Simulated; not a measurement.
Strain and the gap of HfS₂ (P-3m1)

HfS₂ (P-3m1) from a database of computed structures, relaxed with r2SCAN+rVV10. The symmetry is P-3m1 (No. 164, trigonal); a = 3.630 Å, c = 5.879 Å in the conventional setting, 22.36 Å³ an atom. Around Hf lie 6 S at 2.54 Å; around S lie 3 Hf at 2.54 Å.

The axes x, y and z are those of this cell:
```xyz
3
Lattice="3.6302 0.0000 0.0000 -1.8151 3.1439 0.0000 0.0000 0.0000 5.8787" Properties=species:S:1:pos:R:3 pbc="T T T"
Hf    0.0000    0.0000    0.0000
S     1.8151    1.0480    4.4407
S     0.0000    2.0959    1.4380
```

Unstrained: With PBE the valence top lies at k = (-0.083, 0.003, 0.003) and the conduction bottom at L, 1.027 eV higher; the smallest vertical gap, at k = (0, 1/4, 1/4), is 1.893 eV. r2SCAN gives an indirect gap of 1.345 eV, from k = (-0.083, 0.003, 0.003) to L; the least direct gap is 2.241 eV at k = (0, 1/4, 1/4). With HSE06 the valence top lies at k = (-0.083, 0.003, 0.003) and the conduction bottom at L, 1.851 eV higher; the smallest vertical gap, at k = (0, 1/4, 1/4), is 2.821 eV. Meshes: PBE 12×12×4, r2SCAN 12×12×4, HSE06 6×6×4. Strains are changes of length per length, and xy shears are angles. After each strain the atoms were relaxed again with r2SCAN+rVV10 within the symmetry that the strain leaves, so tilts or polar shifts that break it weren't tested; points keep the names that they have in the unstrained zone. Calculated for a static, non-magnetic cell.

Changes of the least gap in eV (an overlap counts as a negative gap):

| strain | volume change (%) | space group | PBE | r2SCAN | HSE06 |
| --- | --- | --- | --- | --- | --- |
| xy shear, engineering strain (angle) +5.29 % | -0.1 | P-1 | -0.121 | -0.119 | -0.140 |
| uniaxial -1.31 % along z | -1.3 | P-3m1 | -0.061 | -0.064 | -0.068 |

Xy shear, engineering strain (angle) +5.29 %. HSE06: the gap goes from 1.851 to 1.711 eV (-0.140 eV); the edges go from (-0.083, 0.003, 0.003) → L to Γ → L. Stress change with PBE, compression positive: xx -0.01, yy +0.26, zz -0.01, xy -3.00, xz +0.23 GPa.

Uniaxial -1.31 % along z, other directions held. HSE06: the gap goes from 1.851 to 1.783 eV (-0.068 eV); the edges go from (-0.083, 0.003, 0.003) → L to (-0.062, 0.005, 0) → L. Stress change with PBE, compression positive: xx +0.15, yy +0.15, zz +0.52 GPa.

No spin-orbit coupling is included; it can move band edges with weight on the heavy atoms by tenths of an eV.

Where an edge lies off the special points, it is a point of the mesh or the k point where a search put PBE's edge or least direct gap, reused for the other functionals, whose own edges may lie a little apart.

Coordinates of k points refer to the reciprocal vectors of the primitive cell of the runs.

The meshes of the hybrids are coarse, so their gaps aren't converged to the digits shown.

Wall time of the runs with 3 atoms in the input: PBE single point (3 runs), 1.3 to 5.2 s each; r2SCAN single point (3 runs), 2.9 to 12 s each; HSE06 single point (3 runs), 41 to 60 s each. They ran on 4 threads of Arm Neoverse V1 or Intel Xeon Platinum 8488C (Sapphire Rapids). Launch command: `dft run input.yaml --threads 4 --pin off --max-ram 5529MiB --backend cpu --events-out ev --progress --plain --runs-dir out`. This isn't a like-for-like benchmark. The hosts were shared, and the program was a development build.
